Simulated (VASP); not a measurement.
CaNi2:

```
Ni Ca
1.0
     0.00000    3.56266    3.56266
     3.56266    0.00000    3.56266
     3.56266    3.56266    0.00000
Ni Ca
4 2
Cartesian
  2.6720 2.6720 0.8907
  2.6720 0.8907 2.6720
  0.8907 2.6720 2.6720
  0.8907 0.8907 0.8907
  5.3440 5.3440 5.3440
  3.5627 3.5627 3.5627
```

The cell is a database's computed one.

| Item | Value |
| --- | --- |
| Program | VASP 6.6.1 |
| Task | relaxation of cell and atoms |
| Functional | PBEsol |
| Dispersion | D4 |
| Potentials or basis | VASP PAW PBE potentials, release 64 (Ni, Ca_sv) |
| Cutoff | 600 eV |
| k mesh | 7 × 7 × 7 |
| Occupations | fermi-dirac, width 0.05 eV |
| Spin | collinear spin, ferromagnetic start |
| Starting moments | [1.0, 1.0, 1.0, 1.0, 0.0, 0.0] μB |

At the start: pressure -3.9 GPa; volume 15.07 Å³/atom.

Task: Where does the relaxation end?

Result: Over 3 steps the energy falls by 7.5 meV/atom and the volume is 14.48 Å³/atom (-3.9 %); space group Fd-3m (No. 227, to 0.05 Å); moment 0.00 μB per cell.

Step by step:
| step | energy change (eV) | largest force (eV/Å) | pressure (GPa) | volume (Å³) |
| --- | --- | --- | --- | --- |
| 1 | 0.0000 | 0.0000 | -3.92 | 90.44 |
| 2 | -0.0389 | 0.0000 | 1.56 | 85.69 |
| 3 | -0.0448 | 0.0000 | -0.09 | 86.91 |

Final structure:
```yaml
crystal:
  lattice:
    - [0.00000, 3.51570, 3.51570]
    - [3.51570, 0.00000, 3.51570]
    - [3.51570, 3.51570, 0.00000]
  atoms:
    - { symbol: Ni, position: [0.12500, 0.12500, 0.62500] }
    - { symbol: Ni, position: [0.12500, 0.62500, 0.12500] }
    - { symbol: Ni, position: [0.62500, 0.12500, 0.12500] }
    - { symbol: Ni, position: [0.12500, 0.12500, 0.12500] }
    - { symbol: Ca, position: [0.75000, 0.75000, 0.75000] }
    - { symbol: Ca, position: [0.50000, 0.50000, 0.50000] }
```

Caveat: the PAW data sets were made with another functional, which shifts forces and pressure a little; pairwise dispersion overbinds metals, which lowers pressure and volume.

Timing: the PBEsol+D4 cell relaxation behind this (6 atoms in its input) took 5.4 min of wall time on one MPI rank of AMD EPYC 9R45 (Zen 5). Launch command: `mpirun -np 1 vasp_std > vasp.out`. The host was shared, so the time is rough.
